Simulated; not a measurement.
# YTe: biaxial strain in the a-b plane

The task here is to estimate one member of a computed series from the others.

Program: an electronic-structure code. Level of theory: DFT PBEsol, scalar-relativistic, plane waves, PAW. These are calculated values, not measurements.

2 further runs of the same task are left out: 2 set aside as unsound or not needed.

## The structure to begin with

Symmetry: Fm-3m, No. 225, cubic system. The conventional cell has a = 6.080 Å, b = 6.080 Å, c = 6.080 Å, α = 90.00°, β = 90.00°, γ = 90.00°. Y (site symmetry m-3m) is surrounded by 6 Te at 3.04 Å. Te (site symmetry m-3m) is surrounded by 6 Y at 3.04 Å.

Structure file:

```cif
data_structure
_symmetry_space_group_name_H-M 'P 1'
_symmetry_Int_Tables_number 1
_cell_length_a 4.2989
_cell_length_b 4.2989
_cell_length_c 6.0796
_cell_angle_alpha 90.000
_cell_angle_beta 90.000
_cell_angle_gamma 90.000
_cell_volume 112.36
loop_
_atom_site_label
_atom_site_type_symbol
_atom_site_fract_x
_atom_site_fract_y
_atom_site_fract_z
_atom_site_occupancy
Y1 Y 0.00000 0.00000 0.00000 1
Y2 Y 0.50000 0.50000 0.50000 1
Te1 Te 0.50000 0.50000 0.00000 1
Te2 Te 0.00000 0.00000 0.50000 1
```

The unstrained cell comes from an earlier run at this level (4 atoms, E(σ→0) -21398.6882 eV, gap none (metal)).

The first run:

input.yaml reads:

```yaml
crystal:
  lattice:
    - [2.9941987369, 2.9941987369, 0.0]
    - [-2.9941987369, 2.9941987369, 0.0]
    - [0.0, 0.0, 6.1343076661]
  atoms:
    - { symbol: "Y", position: [0.0, 0.0, 0.0] }
    - { symbol: "Y", position: [0.5, 0.5, 0.5] }
    - { symbol: Te, position: [0.5, 0.5, 0.0] }
    - { symbol: Te, position: [0.0, 0.0, 0.5] }
basis:
  ecutwfc: 420
kpoints:
  mp_grid: { grid: [12, 12, 10] }
hamiltonian:
  xc: pbesol
scf:
  occupations: { method: gaussian, width: 0.1 }
output:
  forces: true
  stress: true
  eigenvalues: true
relax:
  adjacent_minimum: "off"
  f_tol: 0.008
  max_steps: 40
  cell: { stress_tol: 0.015, fix: [a, b, gamma] }
```

On the command line:

```bash
$ dft run input.yaml --threads 1 --pin off --max-ram 2560MiB --backend cpu --events-out ev --progress --plain --runs-dir out
```

Steps of the session up to this table: Strain -1.5 %; At +1.5 %; The cell strained by -3.0 %; At +3.0 %; The cell strained by -4.5 %; At +4.5 %.

One table of the session follows, with a row left open; its other results are not shown here.

Lengths are those of the vectors of the cell that was run; stresses in GPa:

| strain (%) | ΔE (meV/atom) | a (Å) | b (Å) | c (Å) |
| --- | --- | --- | --- | --- |
| -4.5 | 82.3 | 4.105 | 4.105 | 6.119 |
| -3.0 | 34.9 | 4.170 | 4.170 | 6.104 |
| -1.5 | ? | ? | ? | ? |
| +0.0 | 0.0 | 4.299 | 4.299 | 6.080 |
| +1.5 | 6.8 | 4.363 | 4.363 | 6.063 |
| +3.0 | 26.5 | 4.428 | 4.428 | 6.050 |
| +4.5 | 56.8 | 4.492 | 4.492 | 6.037 |

Q: Estimate the row for strain (%) = -1.5 from the others.

Worked estimate for «ΔE (meV/atom)». A straight line through the neighbours (-3.0, 34.9) and (0.0, 0.0) gives 34.9 + (0.0 − 34.9) × (-1.5 + 3.0) / (0.0 + 3.0) = 17.4; a parabola fitted to 4 rows on both sides gives 8.4.

As computed: ΔE (meV/atom): 8.5; a (Å): 4.234; b (Å): 4.234; c (Å): 6.089. In «ΔE (meV/atom)» the line misses by +8.9 and the parabola by -0.1.

ΔE is over the unstrained cell. Stress in GPa, positive in compression, on the Cartesian axes of the input. 

Wall-clock times: PBEsol single point (4 atoms), 8.5 s; PBEsol cell relaxation (7 runs, 2 to 4 atoms), 15 to 50 s each. They ran on one thread of AMD EPYC 9R45 (Zen 5) or Arm Neoverse V2. This isn't a like-for-like benchmark. The hosts were shared, and the program was a development build.
